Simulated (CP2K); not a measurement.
HfTe2:

```xyz
3
Lattice="3.9924 0.0000 0.0000 -1.9962 3.4575 0.0000 0.0000 0.0000 7.0324" Properties=species:S:1:pos:R:3 pbc="T T T"
Hf    0.0000    0.0000    0.0000
Te    1.9962    1.1525    5.2933
Te    0.0000    2.3050    1.7391
```

The cell is a database's computed one.

Base run:

```yaml
Program: CP2K 2026.2
Functional: PBE
Potentials_or_basis: POTENTIAL_UZH Hf GTH-PBE-q12, Te GTH-PBE-q6; TZVP-MOLOPT-PBE-GTH basis
Density_cutoff: 9184 eV
k_mesh: 8 × 8 × 4
Occupations: fermi-dirac, width 0.05 eV
Spin: no spin polarisation
```

Its results: band gap on the k mesh none (metal or under the smearing width); pressure 0.8 GPa; largest force 0.243 eV/Å.

The run is repeated on the same cell with these changes: functional from PBE to LDA. What comes out?

Band gap on the k mesh none (metal or under the smearing width); pressure -1.8 GPa; largest force 0.126 eV/Å.

LDA binds more tightly than PBE, so the same cell stands under less pressure.

Caveats: the basis of atomic orbitals isn't converged, which shifts pressures, moduli and gaps; this functional lacks dispersion, which binds the layers, so the pressure and a relaxed spacing across them are unreliable (some runs); the potentials were made for another functional, which shifts forces and pressure (some runs).

Cost: of two timed runs behind this (inputs of 3 atoms), the shorter needed 22 s of wall time and the longer 25 s, on one thread of Arm Neoverse V2. Launch command: `OMP_NUM_THREADS=1 cp2k.psmp -i hfte2_charges.inp -o hfte2_charges.out`. The hosts were shared with other jobs, which can slow a run.
